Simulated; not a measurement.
Input and command of a calculation (plane waves; scalar-relativistic PAW potentials unless the input names others):

```yaml
crystal:
  lattice:
    - [0.0, -2.1269229054, -2.1269229054]
    - [0.0, 2.1269229054, -2.1269229054]
    - [4.2538458108, 0.0, 0.0]
  atoms:
    - { symbol: Mg, position: [0.5, 0.5, 0.5] }
    - { symbol: Mg, position: [0.0, 0.0, 0.0] }
    - { symbol: O, position: [0.5, 0.5, 0.0] }
    - { symbol: O, position: [0.0, 0.0, 0.5] }
basis:
  ecutwfc: 420
kpoints:
  mp_grid: { grid: [8, 8, 6] }
hamiltonian:
  xc: pbe
scf:
  occupations: { method: methfessel_paxton, width: 2.0 }
  max_iter: 60
output:
  forces: true
  eigenvalues: true
  stress: true
```

```bash
dft run input.yaml --threads 2 --pin off --max-ram 5120MiB --backend cpu --events-out ev --progress --plain --runs-dir out
```

Abridged log:
```
band count auto-derived: 25 (N_el = 32.0; filled up to band 16; 20 by the electrons, moments and atoms)
Pseudopotentials: kind: paw
Pseudopotential: Mg, paw, valence charge 10, recommended cutoff 420 eV (normal)
Pseudopotential: O, paw, valence charge 6, recommended cutoff 420 eV (normal)
Functional definition: PBE
Crystal: 4 atoms, lattice volume = 38.487 Å³
Basis set: ecut = 420 eV, 727 PW (Γ), exchange–correlation on 48×48×60 points (8 copies of the dense FFT grid, shifted against one another)
Bands: 25, of which v1, the nominal top of the filled ones, is band 16 counted from 1 (15 counted from 0)
Symmetry: 32 space group operations
Space group: Fm-3m (ITA 225), of the structure as read, at distance tolerance 3.4e-5 Å
k-points: 60 of 384
Initial density: superposition of atomic densities (neutral atoms: chi_scale 0, normalization atom), corrected by the library's trained network
Initial wavefunctions: pseudopotential atomic-orbital guess
Functional: x = pbe(κ = 0.804, μ = 0.21951497), c = pbe(β = 0.06672455)
SCF iter   1: F=—  HF=-4988.253483 eV  |F-HF|=—  |Δ(HF+E_count)|=         —  Δρ=8.07e-4  dr2=1.91e-4  ethr=1.77e-3  ⟨swp⟩=4.6  Hψ=6156  notcnv=0
SCF iter   2: F=—  HF=-4988.253442 eV  |F-HF|=—  |Δ(HF+E_count)|=   4.09e-5  S|Δr|=    0.00e0  Δρ=3.39e-4  dr2=2.57e-5  ethr=5.97e-7  ⟨swp⟩=2.5  Hψ=3065  notcnv=0
SCF iter   3: F=—  HF=-4988.253225 eV  |F-HF|=—  |Δ(HF+E_count)|=   2.17e-4  S|Δr|=    0.00e0  Δρ=8.39e-5  dr2=1.47e-6  ethr=8.04e-8  ⟨swp⟩=2.1  Hψ=2306  notcnv=0
SCF iter   4: F=-4988.253229 eV  HF=-4988.253229 eV  |F-HF|=1.35e-8  |Δ(HF+E_count)|=   4.28e-6  S|Δr|=    0.00e0  Δρ=1.86e-5  dr2=7.18e-8  ethr=3.13e-10  ⟨swp⟩=4.7  Hψ=7486  notcnv=0
SCF 1 converged in 4 iterations: F = -4988.253229 eV  dr2 = 7.18e-8
SCF converged after 4 iterations
Stability not checked: this state was not tested for a lower state beside it, because cold or Methfessel-Paxton smearing, or corrected tetrahedra, fill the levels in a way that the test cannot read (fill_not_monotonic; see scf.lower_state_search)
Free energy (F): -4988.253229 eV
Harris-Foulkes:  -4988.253229 eV  (|F-HF|=1.35e-8)
Internal energy: -4988.399664 eV  (E = F + TS)
E sigma→0 (E₀):  -4988.289838 eV
Entropy (-TS):   0.146435 eV (36.609 meV/atom)
Fermi energy:    11.709500 eV
Step filling:    the computed levels leave a gap of 4.4567 eV = 2.2 smearing widths at the electron count; against every level under it full and every level over it empty, smearing changes F+E_penalty+E_count by +24.500 meV and its σ→0 estimate by -12.108 meV
--- Forces (eV/Å), atoms counted from 1 ---
  atom   1  Mg     0.00000000     0.00000000     0.00000000
  atom   2  Mg     0.00000000     0.00000000     0.00000000
  atom   3  O      0.00000000     0.00000000     0.00000000
  atom   4  O      0.00000000     0.00000000     0.00000000
--- Stress (GPa, compression-positive) ---
       -0.567456       0.000000       0.000000
        0.000000      -0.565945       0.000000
        0.000000       0.000000      -0.565945
  P = ⅓ Tr σ = -0.5664 GPa (-5.664 kbar)
```

Q: What should be changed?

A: The fault is a smearing of electronvolts (scf.occupations: {"method": "gaussian", "width": 0.05} → {"method": "methfessel_paxton", "width": 2.0}, the first being the value of the sound run). Setting it back cures it. The run converged all the same, with an energy at zero smearing 3.03 meV/atom below the reference's, pressure -0.57 GPa, largest force 0.000 eV/Å, gap on the mesh 4.46 eV, so convergence alone doesn't show that an input is right. A reference run from the same start on usual settings converged with pressure 0.00 GPa, largest force 0.000 eV/Å, gap on the mesh 4.46 eV.

It took 0.47 s on 2 threads of AMD EPYC 9R45 96-Core Processor (Zen 5) (shared host), peak memory 0.39 GiB.